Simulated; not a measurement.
## Cs2CoF6: input and output

The input, for the program (plane waves, PAW):

```yaml
crystal:
  lattice:
    - [0.0, 4.5014, 4.5014]
    - [4.5014, 0.0, 4.5014]
    - [4.5014, 4.5014, 0.0]
  atoms:
    - { symbol: Cs, position: [0.25, 0.25, 0.25] }
    - { symbol: Cs, position: [0.75, 0.75, 0.75] }
    - { symbol: F, position: [0.805, 0.195, 0.195] }
    - { symbol: F, position: [0.195, 0.805, 0.195] }
    - { symbol: F, position: [0.195, 0.805, 0.805] }
    - { symbol: F, position: [0.805, 0.195, 0.805] }
    - { symbol: F, position: [0.195, 0.195, 0.805] }
    - { symbol: F, position: [0.805, 0.805, 0.195] }
    - { symbol: Co, position: [0.0, 0.0, 0.0] }
  symmetry: { tolerance: 0.0003 }
kpoints:
  mp_grid: { grid: [5, 5, 5], shift: [0, 0, 0] }
  band_path:
    path:
      - [0.0, 0.0, 0.0]
      - [0.5, 0.0, 0.5]
      - [0.625, 0.25, 0.625]
      - [0.375, 0.375, 0.75]
      - [0.0, 0.0, 0.0]
      - [0.5, 0.5, 0.5]
      - [0.5, 0.25, 0.75]
      - [0.5, 0.0, 0.5]
    npoints: 8
magnetization:
  spin_polarized: false
scf:
  occupations: { method: cold, width: 0.0349 }
  lower_state_search: "off"
  max_iter: 200
hamiltonian:
  pseudopotentials: { kind: paw }
  xc: pbe
basis:
  ecutwfc: 420
  fft_grid_basis: typed
output:
  forces: true
  stress: true
  eigenvalues: true
  bader: true
  populations: true
  elf: true
  write_potential: true
  volumetric_format: npy
  dos:
    e_range: [-12, 8]
    de: 0.05
    projected: { site_lists: { Co: [Co], Cs: [Cs], F: [F] } }
checkpoint:
  read: saved_state
```

The saved state is an earlier solution for the same cell, perhaps on another mesh. 

Output (shortened):

```
Pseudopotentials: kind: paw
Pseudopotential: Cs, paw, valence charge 9, recommended cutoff 420 eV (normal), Cs.paw
Pseudopotential: F, paw, valence charge 7, recommended cutoff 420 eV (normal), F.paw
Pseudopotential: Co, paw, valence charge 17, recommended cutoff 420 eV (normal), Co.paw
Functional definition: PBE
  exchange = pbe_x(kappa = kappa, mu = beta*pi^2/3)
  correlation = pbe_c(beta = beta)
Crystal: 9 atoms, lattice volume = 182.420 Å³
Basis set: ecut = 420 eV, 3527 PW (Γ), exchange–correlation on 90×90×90 points (8 copies of the dense FFT grid, shifted against one another)
Bands: 48, of which v1, the nominal top of the filled ones, is band 39 counted from 1 (38 counted from 0)
Symmetry: 48 space group operations
Space group: Fm-3m (ITA 225), of the structure as read, at distance tolerance 1.7e-3 Å
k-points: 10 of 125
Initial density: read from a saved state, or passed on in memory by an earlier SCF of this step, an earlier step, the calling program or the single point that the run made first
Functional: x = pbe(κ = 0.804, μ = 0.2195), c = pbe(β = 0.0667)
SCF iter   1: F=—  Δρ=7.05e-4  dr2=5.53e-4
SCF iter   2: F=—  S|Δr|=    0.00e0  Δρ=3.41e-4  dr2=1.29e-4
SCF iter   3: F=—  S|Δr|=    0.00e0  Δρ=1.76e-4  dr2=6.12e-5
SCF iter   4: F=—  S|Δr|=    0.00e0  Δρ=2.61e-4  dr2=9.46e-5
SCF iter   5: F=—  S|Δr|=    0.00e0  Δρ=2.67e-4  dr2=9.80e-5
SCF iter   6: F=—  S|Δr|=    0.00e0  Δρ=2.06e-4  dr2=5.88e-5
SCF iter   7: F=—  S|Δr|=    0.00e0  Δρ=1.49e-4  dr2=3.60e-5
SCF iter   8: F=—  S|Δr|=    0.00e0  Δρ=1.01e-4  dr2=1.91e-5
SCF iter   9: F=—  S|Δr|=    0.00e0  Δρ=1.95e-5  dr2=6.26e-7
SCF iter  10: F=-21321.6879 eV  S|Δr|=    0.00e0  Δρ=4.60e-6  dr2=3.27e-8
Free energy (F): -21321.6879 eV
Harris-Foulkes:  -21321.6879 eV  (|F-HF|=4.64e-9)
Internal energy: -21321.6867 eV  (E = F + TS)
E sigma→0 (E₀):  -21321.6875 eV
Entropy (-TS):   -0.0012 eV (-0.133 meV/atom)
Fermi energy:    2.4030 eV
--- Per-component energies (eV) ---
  E_band       = -880.5332
  E_kinetic    = 1973.6794
  E_local      = -11941.3466  (includes V_loc(G=0)·N_el)
  E_nonlocal   = 945.8429
  E_hartree    = 5059.2132
  E_xc         = -987.3412
  E_vxc        = -1072.8878  (∫ρ·V_xc dr)
  E_paw        = -12839.6427  (= ΣΔE_a)
  E_vpaw       = -904.2495  (= ΣTr[D̂ρ^β])
  E_aug_tail   = 0.0126  (compensation charges beyond the density's cutoff)
  E_ewald      = -3532.1043
  E_smearing   = -0.0012  (= −TS)
--- Forces (eV/Å), atoms counted from 1 ---
  atom   1  Cs     0.0000     0.0000     0.0000
  atom   2  Cs     0.0000     0.0000     0.0000
  atom   3  F      1.3983     0.0000     0.0000
  atom   4  F      0.0000     1.3983     0.0000
  atom   5  F     -1.3983     0.0000     0.0000
  atom   6  F      0.0000    -1.3983     0.0000
  atom   7  F      0.0000     0.0000     1.3983
  atom   8  F      0.0000     0.0000    -1.3983
  atom   9  Co     0.0000     0.0000     0.0000
--- Stress (GPa, compression-positive) ---
        4.5377       0.0000       0.0000
        0.0000       4.5377       0.0000
        0.0000       0.0000       4.5377
  P = ⅓ Tr σ = 4.5377 GPa (45.377 kbar)
--- Löwdin populations: 9 sites ---
  site symbol       q [e]
     0     Cs      8.1244
     1     Cs      8.1244
     2      F      7.5031
     3      F      7.5031
     4      F      7.5031
     5      F      7.5031
     6      F      7.5031
     7      F      7.5031
     8     Co     15.4894
  spilling = 0.0032 (of n_electrons = 77.0000)
--- Bader charges: 9 sites ---
  site symbol  charge [e]  shift [e]
     0     Cs      0.9335     0.0000
     1     Cs      0.9335     0.0000
     2      F     -0.6191     0.0026
     3      F     -0.6191     0.0026
     4      F     -0.6191     0.0026
     5      F     -0.6191     0.0026
     6      F     -0.6191     0.0026
     7      F     -0.6191     0.0026
     8     Co      1.8478     0.0154
```

Absolute energies hang on the potentials; compare differences alone.

Origin: a database entry at a rescaled volume. Caveats: the exchange-correlation potential is rough where the density is thin; no spin polarisation, so a magnetic state may lie lower.

Timing: the run behind this (9 atoms in its input) took 58 s on one thread (processor not recorded). The program was a development build.
